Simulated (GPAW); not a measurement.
# SnTe (Fm-3m) in GPAW: further runs

One crystal, SnTe, is run at these levels: PBEsol+D4, PBE; tasks: relaxation of cell and atoms, single point.

Program: GPAW 26.7.0. These are calculated values, not measurements. Logs are shortened: lines on timing, memory, paths and dates and some standing lists are left out, and cuts for length are marked. The log counts tension as positive stress, the text compression.

### Step 1. The structure

Symmetry: Fm-3m, No. 225, cubic system. The conventional cell has a = 6.302 Å, b = 6.302 Å, c = 6.302 Å, α = 90.00°, β = 90.00°, γ = 90.00°. Around Te (site symmetry m-3m) lie 6 Sn at 3.15 Å. Around Sn (site symmetry m-3m) lie 6 Te at 3.15 Å.

### Step 2. Relaxation of cell and atoms, PBEsol+D4

Input file run.py:

```python
from ase import Atoms
from ase.calculators.mixing import SumCalculator
from ase.filters import FrechetCellFilter
from ase.io import write
from ase.optimize import FIRE
from dftd4.ase import DFTD4
from gpaw import GPAW, PW, setup_paths

setup_paths.insert(0, '.')

atoms = Atoms(['Te', 'Sn'],
              cell=[[0.0, 3.15085, 3.15085],
                    [3.15085, 0.0, 3.15085],
                    [3.15085, 3.15085, 0.0]],
              scaled_positions=[[0.5, 0.5, 0.5],
                                [0.0, 0.0, 0.0]],
              pbc=True)

calc = GPAW(mode=PW(600),
            xc='PBEsol',
            kpts={'size': (7, 7, 7), 'gamma': True},
            occupations={'name': 'fermi-dirac', 'width': 0.05},
            nbands=19,
            convergence={'density': 1e-05, 'forces': 0.0001},
            maxiter=150,
            txt='gpaw.txt')
atoms.calc = SumCalculator([calc, DFTD4(method='pbesol')])
opt = FIRE(FrechetCellFilter(atoms), trajectory='relax.traj', logfile='-')
done = opt.run(fmax=0.05, steps=60)
calc.write('gs.gpw')
write('result.traj', atoms)
print('Converged:', done)
print('Cell:', atoms.cell.cellpar().round(4))
print('Volume:', round(atoms.get_volume(), 4))
print(atoms.get_scaled_positions().round(5))
```

Potentials or basis: PAW data sets generated in the run's folder for this functional, pw.

Launch:

```sh
$ gpaw-setup -f PBEsol Sn Te
$ OMP_NUM_THREADS=1 python run.py
```

gpaw.txt:

```text
__  _  _
 | _ |_)|_||  |
 |__||  | ||/\| - 26.7.0

Input parameters:
  mode=PW(ecut=600.0),
  convergence={'density': 1e-05, 'forces': 0.0001},
  kpts=MonkhorstPack(size=(7, 7, 7), gamma=True),
  maxiter=150,
  nbands=19,
  occupations=Occupations(name='fermi-dirac', width=0.05),
  xc=XC(name='PBEsol')

Diagonalizing LCAO Hamiltonian
Converting LCAO to pw mode

                 Te

       Sn

Atoms  # Å, Bohr magnetons
|   | symbol |        x |        y |        z |    initial magnetic moments |
|---|--------|----------|----------|----------|-----------------------------|
| 0 |     Te | 3.150850 | 3.150850 | 3.150850 | ( 0.0000,  0.0000,  0.0000) |
| 1 |     Sn | 0.000000 | 0.000000 | 0.000000 | ( 0.0000,  0.0000,  0.0000) |

Unit cell  # Å
| periodic |        x |        y |        z |  lengths |    angles |
|----------|----------|----------|----------|----------|-----------|
|      yes | 0.000000 | 3.150850 | 3.150850 | 4.455975 | 60.000000 |
|      yes | 3.150850 | 0.000000 | 3.150850 | 4.455975 | 60.000000 |
|      yes | 3.150850 | 3.150850 | 0.000000 | 4.455975 | 60.000000 |

Number of symmetries: 48
Symmetry operations  # r_c * U_cc + t_c -> r_c
|    | kind |            matrix            |
|----|------|------------------------------|
|  0 |  σ   |  1, 0, 0,  1, 0,-1,  1,-1, 0 |
|  1 |  C2  |  1, 0, 0,  1,-1, 0,  1, 0,-1 |
|  2 |  E   |  1, 0, 0,  0, 1, 0,  0, 0, 1 |
|  3 |  σ   |  1, 0, 0,  0, 0, 1,  0, 1, 0 |
|  4 |  C4  |  1, 0,-1,  1, 0, 0,  1,-1, 0 |
|  5 |  S6  |  1, 0,-1,  1,-1, 0,  1, 0, 0 |
|  6 |  σ   |  1, 0,-1,  0, 1,-1,  0, 0,-1 |
|  7 |  C3  |  1, 0,-1,  0, 0,-1,  0, 1,-1 |
|  8 |  S6  |  1,-1, 0,  1, 0, 0,  1, 0,-1 |
|  9 |  C4  |  1,-1, 0,  1, 0,-1,  1, 0, 0 |
| 10 |  C3  |  1,-1, 0,  0,-1, 1,  0,-1, 0 |
| 11 |  σ   |  1,-1, 0,  0,-1, 0,  0,-1, 1 |
| 12 |  σ   |  0, 1, 0,  1, 0, 0,  0, 0, 1 |
| 13 |  C4  |  0, 1, 0,  0, 1,-1, -1, 1, 0 |
| 14 |  C3  |  0, 1, 0,  0, 0, 1,  1, 0, 0 |
| 15 |  S6  |  0, 1, 0, -1, 1, 0,  0, 1,-1 |
| 16 |  C2  |  0, 1,-1,  1, 0,-1,  0, 0,-1 |
| 17 |  σ   |  0, 1,-1,  0, 1, 0, -1, 1, 0 |
| 18 |  S4  |  0, 1,-1,  0, 0,-1,  1, 0,-1 |
| 19 |  C4  |  0, 1,-1, -1, 1, 0,  0, 1, 0 |
| 20 |  C3  |  0, 0, 1,  1, 0, 0,  0, 1, 0 |
| 21 |  σ   |  0, 0, 1,  0, 1, 0,  1, 0, 0 |
| 22 |  S6  |  0, 0, 1,  0,-1, 1, -1, 0, 1 |
| 23 |  C4  |  0, 0, 1, -1, 0, 1,  0,-1, 1 |
| 24 |  S4  |  0, 0,-1,  1, 0,-1,  0, 1,-1 |
| 25 |  C3  |  0, 0,-1,  0, 1,-1,  1, 0,-1 |
| 26 |  C2  |  0, 0,-1,  0,-1, 0, -1, 0, 0 |
| 27 |  S6  |  0, 0,-1, -1, 0, 0,  0,-1, 0 |
| 28 |  S4  |  0,-1, 1,  1,-1, 0,  0,-1, 0 |
| 29 |  C4  |  0,-1, 1,  0, 0, 1, -1, 0, 1 |
| 30 |  C2  |  0,-1, 1,  0,-1, 0,  1,-1, 0 |
| 31 |  σ   |  0,-1, 1, -1, 0, 1,  0, 0, 1 |
| 32 |  C3  |  0,-1, 0,  1,-1, 0,  0,-1, 1 |
| 33 |  S6  |  0,-1, 0,  0, 0,-1, -1, 0, 0 |
| 34 |  S4  |  0,-1, 0,  0,-1, 1,  1,-1, 0 |
| 35 |  C2  |  0,-1, 0, -1, 0, 0,  0, 0,-1 |
| 36 |  C2  | -1, 1, 0,  0, 1, 0,  0, 1,-1 |
| 37 |  S6  | -1, 1, 0,  0, 1,-1,  0, 1, 0 |
| 38 |  S4  | -1, 1, 0, -1, 0, 1, -1, 0, 0 |
| 39 |  C3  | -1, 1, 0, -1, 0, 0, -1, 0, 1 |
| 40 |  S6  | -1, 0, 1,  0, 0, 1,  0,-1, 1 |
| 41 |  C2  | -1, 0, 1,  0,-1, 1,  0, 0, 1 |
| 42 |  C3  | -1, 0, 1, -1, 1, 0, -1, 0, 0 |
| 43 |  S4  | -1, 0, 1, -1, 0, 0, -1, 1, 0 |
| 44 |  C2  | -1, 0, 0,  0, 0,-1,  0,-1, 0 |
| 45 |  i   | -1, 0, 0,  0,-1, 0,  0, 0,-1 |
| 46 |  σ   | -1, 0, 0, -1, 1, 0, -1, 0, 1 |
| 47 |  C2  | -1, 0, 0, -1, 0, 1, -1, 1, 0 |

BZ-sampling:
  Number of BZ points: 343
  Number of IBZ points: 20
[... 170 lines left out ...]
|          5 |        -6.506 |     2.000 |
|          6 |         1.607 |     2.000 |
|          7 |         4.161 |     2.000 |
[... 9 lines left out ...]
|         17 |        13.227 |     0.000 |
|         18 |        13.227 |     0.000 |

Gap: 0.664 eV
Transition (v -> c):
  (s=0, k=19, n=9, [0.43, 0.43, 0.43]) -> (s=0, k=19, n=10, [0.43, 0.43, 0.43])
No difference between direct/indirect transitions

Stress tensor  # eV/Ang^3
|         x |         y |         z |
|-----------|-----------|-----------|
|  0.004070 | -0.000000 | -0.000000 |
| -0.000000 |  0.004070 | -0.000000 |
| -0.000000 | -0.000000 |  0.004070 |

Forces  # eV/Ang
|       x |        y |        z |
|---------|----------|----------|
| 0.00000 | -0.00000 | -0.00000 |  # Te   0
| 0.00000 | -0.00000 | -0.00000 |  # Sn   1

Diagonalizing LCAO Hamiltonian
Converting LCAO to pw mode

                 Te

       Sn

Atoms  # Å, Bohr magnetons
|   | symbol |         x |         y |         z |    initial magnetic moments |
|---|--------|-----------|-----------|-----------|-----------------------------|
| 0 |     Te |  3.145118 |  3.145118 |  3.145118 | ( 0.0000,  0.0000,  0.0000) |
| 1 |     Sn | -0.000000 | -0.000000 | -0.000000 | ( 0.0000,  0.0000,  0.0000) |

Unit cell  # Å
| periodic |         x |         y |         z |  lengths |    angles |
|----------|-----------|-----------|-----------|----------|-----------|
|      yes | -0.000000 |  3.145118 |  3.145118 | 4.447868 | 60.000000 |
|      yes |  3.145118 | -0.000000 |  3.145118 | 4.447868 | 60.000000 |
|      yes |  3.145118 |  3.145118 | -0.000000 | 4.447868 | 60.000000 |

Number of symmetries: 12
Symmetry operations  # r_c * U_cc + t_c -> r_c
|    | kind |            matrix            |
|----|------|------------------------------|
|  0 |  E   |  1, 0, 0,  0, 1, 0,  0, 0, 1 |
|  1 |  σ   |  1, 0, 0,  0, 0, 1,  0, 1, 0 |
|  2 |  σ   |  0, 1, 0,  1, 0, 0,  0, 0, 1 |
|  3 |  C3  |  0, 1, 0,  0, 0, 1,  1, 0, 0 |
|  4 |  C3  |  0, 0, 1,  1, 0, 0,  0, 1, 0 |
|  5 |  σ   |  0, 0, 1,  0, 1, 0,  1, 0, 0 |
|  6 |  C2  |  0, 0,-1,  0,-1, 0, -1, 0, 0 |
|  7 |  S6  |  0, 0,-1, -1, 0, 0,  0,-1, 0 |
|  8 |  S6  |  0,-1, 0,  0, 0,-1, -1, 0, 0 |
|  9 |  C2  |  0,-1, 0, -1, 0, 0,  0, 0,-1 |
| 10 |  C2  | -1, 0, 0,  0, 0,-1,  0,-1, 0 |
| 11 |  i   | -1, 0, 0,  0,-1, 0,  0, 0,-1 |
[... 196 lines left out ...]
Stress tensor  # eV/Ang^3
|         x |         y |         z |
|-----------|-----------|-----------|
|  0.002542 | -0.000000 | -0.000000 |
| -0.000000 |  0.002542 | -0.000000 |
| -0.000000 | -0.000000 |  0.002542 |

Forces  # eV/Ang
|        x |        y |       z |
|----------|----------|---------|
| -0.00000 |  0.00000 | 0.00000 |  # Te   0
| -0.00000 | -0.00000 | 0.00000 |  # Sn   1

Interpolating wave functions to new cell

                 Te

       Sn

Atoms  # Å, Bohr magnetons
|   | symbol |         x |         y |         z |    initial magnetic moments |
|---|--------|-----------|-----------|-----------|-----------------------------|
| 0 |     Te |  3.134419 |  3.134419 |  3.134419 | ( 0.0000,  0.0000,  0.0000) |
| 1 |     Sn | -0.000000 | -0.000000 | -0.000000 | ( 0.0000,  0.0000,  0.0000) |
[... 219 lines left out ...]
Stress tensor  # eV/Ang^3
|         x |         y |         z |
|-----------|-----------|-----------|
| -0.000417 | -0.000000 | -0.000000 |
| -0.000000 | -0.000417 | -0.000000 |
| -0.000000 | -0.000000 | -0.000417 |

Forces  # eV/Ang
|        x |       y |       z |
|----------|---------|---------|
| -0.00000 | 0.00000 | 0.00000 |  # Te   0
|  0.00000 | 0.00000 | 0.00000 |  # Sn   1

Interpolating wave functions to new cell

                Te

       Sn

Atoms  # Å, Bohr magnetons
|   | symbol |         x |         y |         z |    initial magnetic moments |
|---|--------|-----------|-----------|-----------|-----------------------------|
| 0 |     Te |  3.120200 |  3.120200 |  3.120200 | ( 0.0000,  0.0000,  0.0000) |
| 1 |     Sn | -0.000000 | -0.000000 | -0.000000 | ( 0.0000,  0.0000,  0.0000) |
[... 219 lines left out ...]
Stress tensor  # eV/Ang^3
|         x |         y |         z |
|-----------|-----------|-----------|
| -0.004592 | -0.000000 | -0.000000 |
| -0.000000 | -0.004592 | -0.000000 |
| -0.000000 | -0.000000 | -0.004592 |

Forces  # eV/Ang
|       x |       y |        z |
|---------|---------|----------|
| 0.00000 | 0.00000 |  0.00000 |  # Te   0
| 0.00000 | 0.00000 | -0.00000 |  # Sn   1

Interpolating wave functions to new cell

                Te

       Sn

Atoms  # Å, Bohr magnetons
|   | symbol |         x |         y |         z |    initial magnetic moments |
|---|--------|-----------|-----------|-----------|-----------------------------|
| 0 |     Te |  3.104423 |  3.104423 |  3.104423 | ( 0.0000,  0.0000,  0.0000) |
| 1 |     Sn | -0.000000 | -0.000000 | -0.000000 | ( 0.0000,  0.0000,  0.0000) |
[... 219 lines left out ...]
Stress tensor  # eV/Ang^3
|         x |         y |         z |
|-----------|-----------|-----------|
| -0.009552 | -0.000000 | -0.000000 |
| -0.000000 | -0.009552 | -0.000000 |
| -0.000000 | -0.000000 | -0.009552 |

Forces  # eV/Ang
|        x |       y |       z |
|----------|---------|---------|
| -0.00000 | 0.00000 | 0.00000 |  # Te   0
|  0.00000 | 0.00000 | 0.00000 |  # Sn   1

# Writing to gs.gpw (mode='')
```

It took 2.3 min on 1 thread of Arm Neoverse V1, shared host; peak memory 0.25 GiB.

Results:

* Free energy: -9.1297 eV
* Relaxed volume: 29.92 Å³/atom
* Relaxed cell: a = 4.390 Å, b = 4.390 Å, c = 4.390 Å, α = 60.00°, β = 60.00°, γ = 60.00°
* Space group after relaxing (to 0.05 Å): Fm-3m (No. 225)
* Energy gained by relaxing: 7.3 meV/atom
* Ionic steps: 5
* Pressure after relaxing: 0.2 GPa
* Dispersion energy per atom: -0.264 eV

Step by step:
```tsv
step	energy change (eV)	largest force (eV/Å)	pressure (GPa)	volume (Å³)
1	0.0000	0.0000	-1.87	62.56
2	-0.0037	0.0000	-1.63	62.22
3	-0.0092	0.0000	-1.19	61.59
4	-0.0137	0.0000	-0.55	60.75
5	-0.0147	0.0000	0.20	59.84
```

Final structure:
```yaml
crystal:
  lattice:
    - [0.00000, 3.10442, 3.10442]
    - [3.10442, 0.00000, 3.10442]
    - [3.10442, 3.10442, 0.00000]
  atoms:
    - { symbol: Te, position: [0.50000, 0.50000, 0.50000] }
    - { symbol: Sn, position: [0.00000, 0.00000, 0.00000] }
```

Caveat: this odd mesh misses L, where the gap lies, so gap, dielectric constants and Born charges aren't listed; the real-space grid changes only in steps as the cell moves. The run has no spin-orbit coupling, so splittings on Te are missing.

### Step 3. Single point, PBE (volume scaled by 1.04)

Input file run.py:

```python
from ase import Atoms
from ase.dft.bandgap import bandgap
from ase.io import write
from ase.units import GPa
from gpaw import GPAW, PW

atoms = Atoms(['Te', 'Sn'],
              cell=[[0.0, 3.1923133075, 3.1923133075],
                    [3.1923133075, 0.0, 3.1923133075],
                    [3.1923133075, 3.1923133075, 0.0]],
              scaled_positions=[[0.5, 0.5, 0.5],
                                [0.0, 0.0, 0.0]],
              pbc=True)

calc = GPAW(mode=PW(400),
            xc='PBE',
            kpts={'size': (6, 6, 6), 'gamma': True},
            occupations={'name': 'fermi-dirac', 'width': 0.05},
            nbands=19,
            convergence={'density': 1e-05, 'energy': 1e-05},
            maxiter=80,
            txt='gpaw.txt')
atoms.calc = calc
energy = atoms.get_potential_energy()
forces = atoms.get_forces()
stress = atoms.get_stress()
calc.write('gs.gpw')
write('result.traj', atoms)
print(f'Energy: {energy:.6f} eV')
print('Forces (eV/A):')
print(forces.round(4))
print('Stress (GPa):', (stress / GPa).round(3))
print('Fermi level:', round(calc.get_fermi_level(), 4), 'eV')
print(f'Gap: {bandgap(calc)[0]:.4f} eV, direct: {bandgap(calc, direct=True)[0]:.4f} eV')
```

Potentials or basis: GPAW PAW data sets (gpaw-data 1.2.1), pw.

Launch:

```sh
$ OMP_NUM_THREADS=1 python run.py
```

Run time: 15 s. Hardware: 1 thread of AMD EPYC, shared host; peak memory 0.14 GiB.

These settings aren't checked as converged: the numbers below hold their error.

Results:

```
Free energy            : -7.7008 eV
Pressure               : -1.5 GPa
Band gap on the k mesh : 0.01 eV, direct
```

Caveat: the cutoff is short for stress and forces, so pressures can be off by a GPa or more; spin-orbit coupling is left out, which moves the levels of the heavy elements.
